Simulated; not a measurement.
Here is a calculation.

Contents of input.yaml:

```yaml
crystal:
  lattice:
    - [3.487, 0.0, 0.0]
    - [0.0, 3.787, 0.0]
    - [0.0, 0.0, 8.529]
  atoms:
    - { symbol: Br, position: [0.0, 0.0, 0.672] }
    - { symbol: Br, position: [0.5, 0.5, 0.328] }
    - { symbol: Ti, position: [0.5, 0.0, 0.8892] }
    - { symbol: Ti, position: [0.0, 0.5, 0.1108] }
    - { symbol: O, position: [0.0, 0.0, 0.055] }
    - { symbol: O, position: [0.5, 0.5, 0.945] }
hamiltonian:
  xc: pbe
  pseudopotentials: { kind: paw }
kpoints:
  mp_grid: { grid: [8, 7, 3] }
scf:
  occupations: { method: fermi_dirac, width: 0.05 }
output:
  forces: true
  stress: true
  eigenvalues: true
```

Potentials or basis: built-in PAW.

Command:

```console
$ dft run input.yaml --threads 2 --pin off --max-ram 5120MiB --backend cpu --events-out ev --progress --plain --runs-dir out
```

(1) Predict the band gap on the k mesh.

(2) Predict the largest force.

(3) What does it give for the pressure?

Answers

(1) none (metal or under the smearing width).

(2) 0.525 eV/Å.

(3) -0.1 GPa.

Caveat: this functional lacks dispersion, which binds the layers, so the pressure and a relaxed spacing across them are unreliable; semilocal functionals often make such compounds metallic where correlation or magnetic order opens a gap, which also shifts bond lengths.

Cost: the PBE single point behind this (6 atoms in its input) took 1.7 s of wall time on 2 threads of AMD EPYC 9B45 (Zen 5), with a peak memory of 0.5 GiB. The host was shared, and the program was a development build.
